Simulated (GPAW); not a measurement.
Crystal: CsI.

```xyz
2
Lattice="4.5667 0.0000 0.0000 0.0000 4.5667 0.0000 0.0000 0.0000 4.5667" Properties=species:S:1:pos:R:3 pbc="T T T"
Cs    0.0000    0.0000    0.0000
I     2.2833    2.2833    2.2833
```

```yaml
Program: GPAW 26.7.0
Task: relaxation of cell and atoms
Functional: PBE
Potentials_or_basis: GPAW PAW data sets (gpaw-data 1.2.1)
Cutoff: 600 eV
Basis: pw
k_mesh: 5 × 5 × 5
Occupations: fermi-dirac, width 0.05 eV
Spin: no spin polarisation
```

At the start: pressure 0.8 GPa; volume 47.62 Å³/atom.

**Question.** How do energy, volume and symmetry change on relaxing?

**Answer.** Over 3 steps the energy falls by 7.7 meV/atom and the volume is 50.64 Å³/atom (+6.3 %); space group Pm-3m (No. 221, to 0.05 Å).

The path:
```
step  energy change (eV)  largest force (eV/Å)  pressure (GPa)  volume (Å³)
   1              0.0000                0.0000            0.79        95.24
   2             -0.0023                0.0000            0.72        95.72
   3             -0.0154                0.0000            0.06       101.28
```

Final structure:
```cif
data_structure
_symmetry_space_group_name_H-M 'P 1'
_symmetry_Int_Tables_number 1
_cell_length_a 4.6612
_cell_length_b 4.6612
_cell_length_c 4.6612
_cell_angle_alpha 90.000
_cell_angle_beta 90.000
_cell_angle_gamma 90.000
_cell_volume 101.28
loop_
_atom_site_label
_atom_site_type_symbol
_atom_site_fract_x
_atom_site_fract_y
_atom_site_fract_z
_atom_site_occupancy
Cs1 Cs 0.00000 0.00000 0.00000 1
I1 I 0.50000 0.50000 0.50000 1
```

Caveat: the real-space grid changes only in steps as the cell moves.

Time and hardware: the PBE cell relaxation behind this (2 atoms in its input) needed 20 s of wall time on one thread of Arm Neoverse V2. The host was shared with other jobs.
